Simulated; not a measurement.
**Pressure against volume: CuI**

```xyz
4
Lattice="4.3100 0.0000 0.0000 -2.1550 3.7326 0.0000 0.0000 0.0000 7.0900" Properties=species:S:1:pos:R:3 pbc="T T T"
Cu    0.0000    2.4884    0.0000
Cu    2.1550    1.2442    3.5450
I     0.0000    2.4884    2.7296
I     2.1550    1.2442    6.2747
```

The conventional cell has a = 4.310 Å, b = 4.310 Å, c = 7.090 Å, α = 90.00°, β = 90.00°, γ = 120.00°. Around Cu (atom 1) lie 4 I at 2.62 to 2.73 Å. I (atom 3) has 4 Cu at 2.62 to 2.73 Å as nearest neighbours.

The cell comes from COD entry 9008867, which wasn't checked; take it as a given geometry.

Spin–orbit coupling is left out, though it moves levels of the heavy atoms by tenths of an eV or more.

Methods: DFT, PBEsol, all-electron LAPW, scalar-relativistic; DFT, PBEsol, PAW with the program's default frozen-core files, scalar-relativistic.

For LAPW: a Γ-centred 11×11×6 k mesh, Fermi–Dirac smearing of 0.03 eV, basis error target 1 meV/atom, no spin polarisation. PAW takes a cutoff of 420 eV at this cell (files made with PBE, cores remade for this functional). The runs share mesh, smearing and spin set-up. Plane-wave (PAW) pressures include the program's estimate of the Pulay term.

The cell above is scaled evenly, with fractional coordinates and shape held.

```tsv
V/V(cell)	V (Å³/atom)	P, LAPW (GPa)	P, PAW (GPa)	gap on the k mesh, LAPW (eV)	free energy over the lowest listed, PAW (meV/atom)
0.9400	26.804	-0.89	-0.90	1.16	0.0
0.9600	27.374	?	?	?	?
0.9800	27.945	-2.53	-2.54	1.04	12.5
0.9900	28.230	-2.88	-2.89	1.02	17.4
1.0000	28.515	-3.20	-3.21	0.99	22.8
1.0100	28.800	-3.50	-3.51	0.97	28.8
1.0200	29.085	-3.78	-3.79	0.95	35.3
1.0400	29.655	-4.28	-4.29	0.90	49.7
1.0600	30.226	-4.72	-4.73	0.86	65.8
```

(1) Fill in the row V/V(cell) = 0.9600.

Answers

(1) P, LAPW (GPa) = -1.77, P, PAW (GPa) = -1.78, gap on the k mesh, LAPW (eV) = 1.10, free energy over the lowest listed, PAW (meV/atom) = 4.8.

Cost: 18 timed runs behind this (inputs of 4 atoms) took 27 s to 5.4 min of wall time each (median 2.5 min), on one thread of Arm Neoverse V2. Launch command: `dft run input.yaml --threads 1 --pin off --max-ram 6144MiB --backend cpu --events-out ev --progress --plain --runs-dir out`. The hosts were shared, so the times are rough. The program was a development build.
